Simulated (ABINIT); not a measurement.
The system is AlIr.

```
Ir Al
1.0
     2.99455    0.00000    0.00000
     0.00000    2.99455    0.00000
     0.00000    0.00000    2.99455
Ir Al
1 1
Direct
  0.50000 0.50000 0.50000
  0.00000 0.00000 0.00000
```

The cell comes from a database or a generator and needn't be the stable form of this composition.

| Quantity | Value |
| --- | --- |
| Program | ABINIT 10.8.3 (patched build) |
| Task | single point |
| Functional | PBEsol |
| Potentials or basis | JTH PAW PBE v2.0 |
| Cutoff | 435 eV |
| k mesh | 9 × 9 × 9 |
| Occupations | fermi-dirac, width 0.05 eV |
| Spin | no spin polarisation |

On this cell: pressure -0.9 GPa; largest force zero by symmetry; band gap on the k mesh none (metal or under the smearing width).

The same run follows on a disturbed copy (atoms moved at random, drawn with an rms of 0.05 Å):

```
Ir Al
1.0
     2.99455    0.00000    0.00000
     0.00000    2.99455    0.00000
     0.00000    0.00000    2.99455
Ir Al
1 1
Direct
  0.51315 0.50354 0.48606
  0.01366 0.99960 0.00045
```

Q: What changes?

A: The energy (extrapolated to zero smearing) moves by +4.0 meV/atom; pressure -0.8 GPa; largest force 0.335 eV/Å; band gap on the k mesh none (metal or under the smearing width).

Forces in eV/Å, atoms in the order of the input:
```
Ir   0.011 -0.089  0.323
Al  -0.011  0.089 -0.323
```

Stress tensor (GPa, compression positive):
```
-0.80 -0.01  0.01
-0.01 -0.72 -0.10
 0.01 -0.10 -0.91
```

Caveats: the PAW data sets were made with another functional, which shifts forces and pressure a little.

Run times: of two timed runs behind this (PBEsol single point; inputs of 2 atoms), the shorter took 11 s of wall time and the longer 63 s, on one thread of Arm Neoverse V2. Launch command: `abinit run.abi > log 2>&1`. The hosts were shared with other jobs, which can slow a run.
